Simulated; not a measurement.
Level of theory: DFT PBE, scalar-relativistic, plane waves, PAW. Settings: cutoff 420 eV, Γ-centred meshes spaced at most about 0.3 Å⁻¹, and about 0.25 Å⁻¹ or finer for metals (2π included), Gaussian smearing. Collinear spin in cells that started with moments and kept them past the coarse steps, no spin elsewhere.

These are static total energies at zero pressure.

Two relaxed structures of Co3Mo:

A. (site moments Co 0.5 (×3) μB)

```
CELL_PARAMETERS angstrom
-2.35651 2.35651 2.35651
2.35651 -2.35651 2.35651
2.35651 2.35651 -2.35651
ATOMIC_POSITIONS crystal
Co 0.00000 0.50000 0.50000
Co 0.50000 0.00000 0.50000
Co 0.50000 0.50000 0.00000
Mo 0.00000 0.00000 0.00000
```

B. (site moments Co 1.4 (×2), 0.3; Mo 0.7 μB)

```
CELL_PARAMETERS angstrom
4.03455 0.00000 0.00000
-2.01728 3.49402 0.00000
0.00000 0.00000 4.36939
ATOMIC_POSITIONS crystal
Co 0.33333 0.66667 0.00000
Co 0.66667 0.33333 0.00000
Co 0.00000 0.00000 0.00000
Mo 0.00000 0.00000 0.50000
```

**Question.** Which would you expect to be lower, and how large is the difference?

**Answer.** A is lower, by 284 meV/atom. A has space group Im-3m (No. 229), 13.1 Å³/atom and no gap on its mesh; B has space group P6/mmm (No. 191), 15.4 Å³/atom and no gap. Counting all near atoms (those within 1.25 times the shortest distance at each site; a slash parts the counts of unlike sites), A has Co 6, Mo 6 and B has Co 6/8, Mo 2. The denser one is the lower, and pressure would at first widen the difference. Even the lower one lies +0.87 eV/atom against the reference forms of the elements (uncorrected), so neither is stable at this level. Both come from invented guesses. A third cell relaxed alike, in P6_3/mmc (a cell as deposited in COD), lies 0.93 eV/atom below the lower of the two.

The magnetic state reached may not be the lowest. Cells relaxed within their symmetry can be saddle points. Some candidate types were left out of the draw beforehand, so a known form may be missing.

Run times: 3 of the runs behind this (PBE cell relaxation; inputs of 4 to 8 atoms) needed 1.9 to 26 min of wall time each, on one thread of Intel Xeon at 2.5 GHz (Skylake/Cascade Lake). Launch command: `dft run input.yaml --threads 1 --pin off --max-ram 2560MiB --backend cpu --events-out ev --progress --plain --runs-dir out`. The hosts were shared, so the times are rough. The program was a development build.
